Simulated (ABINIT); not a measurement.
The system is LaS, a slab with vacuum.

```
La S
1.0
     4.07550    0.00000    0.00000
     0.00000    4.07550    0.00000
     0.00000    0.00000   10.60026
La S
2 2
Cartesian
  2.0378 0.0000 4.0112
  0.0000 2.0378 6.5890
  0.0000 2.0378 3.6617
  2.0378 0.0000 6.9385
```

```yaml
Program: ABINIT 10.8.3 (patched build)
Task: single point
Functional: PBE
Potentials_or_basis: JTH PAW PBE v2.0
Cutoff: 544 eV
k_mesh: 7 × 7 × 3
Occupations: fermi-dirac, width 0.05 eV
Spin: no spin polarisation
```

On this cell: largest force 0.037 eV/Å; band gap on the k mesh none (metal or under the smearing width).

The same run follows on a disturbed copy (atoms moved at random, drawn with an rms of 0.05 Å):

```
La S
1.0
     4.07550    0.00000    0.00000
     0.00000    4.07550    0.00000
     0.00000    0.00000   10.60026
La S
2 2
Direct
  0.50145 0.99156 0.37964
  0.99693 0.50721 0.61980
  0.98648 0.50232 0.34503
  0.49738 0.99195 0.65514
```

**Question.** What does the disturbed cell give?

**Answer.** The energy (extrapolated to zero smearing) moves by +7.3 meV/atom; largest force 0.491 eV/Å; band gap on the k mesh none (metal or under the smearing width).

Forces on the atoms (eV/Å):
```
La  -0.371  0.310 -0.085
La   0.006 -0.407  0.123
S    0.361 -0.241 -0.060
S    0.004  0.337  0.023
```

Time and hardware: of two timed runs behind this (PBE single point; inputs of 4 atoms), the shorter took 2.3 min of wall time and the longer 8.1 min, on one thread of Arm Neoverse V2. Launch command: `abinit run.abi > log 2>&1`. The hosts were shared with other jobs.
